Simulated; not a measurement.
Theory: DFT PBE, scalar-relativistic, plane waves, PAW.

Plane waves to 420 eV, a k mesh through Γ of 6×6×4 on the computed 6-atom cell and Gaussian smearing (0.02 eV); no spin polarisation.

Structure with the computed forces (eV/Å) in the last three columns:

```xyz
6
Lattice="4.6395 0.0465 0.0000 0.0465 4.6395 0.0000 0.0000 0.0000 7.8196" Properties=species:S:1:pos:R:3:forces:R:3 pbc="T T T" pressure_GPa=2.35
Ba    2.3756   -0.0326    1.3536   -0.2970    0.2970   -0.0420
Ba    0.0792    2.2638    6.4660   -0.2970    0.2970    0.0420
I     2.2794    0.0636    5.1087    0.1880   -0.1880   -0.1770
I    -0.0171    2.3601    2.7110    0.1880   -0.1880    0.1770
F    -0.0156    0.0156    0.0000    0.1100   -0.1100    0.0000
F     2.3274    2.3586    0.0000    0.1100   -0.1100    0.0000
```

Stress tensor (GPa, compression positive):

```
 2.34 -0.69  0.00
-0.69  2.34  0.00
 0.00  0.00  2.36
```

Time and hardware: the PBE single point behind this (6 atoms in its input) needed 24 s of wall time on one thread (processor not recorded). The program was a development build.
